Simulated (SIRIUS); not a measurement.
## NbRu: equation of state with PBEsol

NbRu:

```xyz
2
Lattice="3.1840 0.0000 0.0000 0.0000 3.1840 0.0000 0.0000 0.0000 3.1840" Properties=species:S:1:pos:R:3 pbc="T T T"
Ru    1.5920    1.5920    1.5920
Nb    0.0000    0.0000    0.0000
```

* Program: SIRIUS 7.10.0
* Task: equation of state
* Functional: PBEsol
* Potentials or basis: PseudoDojo 0.4.1 PBEsol standard (scalar relativistic)
* Cutoff: 1152 eV
* Density cutoff: 4606 eV
* k mesh: 8 × 8 × 8
* Occupations: fermi-dirac, width 0.05 eV
* Spin: no spin polarisation
* Libxc names: ["XC_GGA_X_PBE_SOL", "XC_GGA_C_PBE_SOL"]
* Radial cutoff for the potentials' integrals: 6.5 bohr

| Item | Value |
| --- | --- |
| Equilibrium volume | 15.50 Å³/atom |
| Bulk modulus | 252 GPa |
| Pressure derivative of the bulk modulus | 4.3 |

Energy against volume, from the lowest point:
| volume (Å³/atom) | energy (meV/atom) |
| --- | --- |
| 15.171 | 5.67 |
| 15.494 | 0.00 |
| 15.817 | 4.92 |
| 16.139 | 19.33 |
| 16.462 | 42.26 |
| 16.785 | 72.80 |
| 17.108 | 110.16 |

All runs of the series together: 11 min on 1 thread of Arm Neoverse N1, with other jobs on the host.
